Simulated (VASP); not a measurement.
ScF3:

```
Sc F
1.0
     4.01245    0.00000    0.00000
     0.00000    4.01245    0.00000
     0.00000    0.00000    4.01245
Sc F
1 3
Cartesian
  0.0000 0.0000 0.0000
  0.0000 0.0000 2.0062
  0.0000 2.0062 0.0000
  2.0062 0.0000 0.0000
```

Base run:

```yaml
Program: VASP 6.6.1
Functional: AM05
Potentials_or_basis: VASP PAW PBE potentials, release 64 (Sc_sv, F)
Cutoff: 520 eV
k_mesh: 7 × 7 × 7
Occupations: fermi-dirac, width 0.05 eV
Spin: no spin polarisation
```

Its results: band gap on the k mesh 6.30 eV, indirect (least direct gap 6.79 eV); pressure 1.8 GPa.

Task: The run is repeated on the same cell with these changes: functional from AM05 to TPSS; further incar settings from ALGO = Fast; EDIFF = 1e-07; NBANDS = 24 to ALGO = Normal; EDIFF = 1e-07; NBANDS = 24. What comes out?

Result: Band gap on the k mesh 6.63 eV, indirect (least direct gap 7.12 eV); pressure 3.5 GPa.

Caveats: the PAW data sets were made with another functional, which shifts forces and pressure a little.

Wall-clock times with 4 atoms in the input: AM05 band structure, 53 s; TPSS band structure, 2.6 min. They ran on one MPI rank of Intel Xeon 6975P-C (Granite Rapids). The times give a sense of scale, and aren't a controlled comparison. The hosts were shared, so the times are rough.
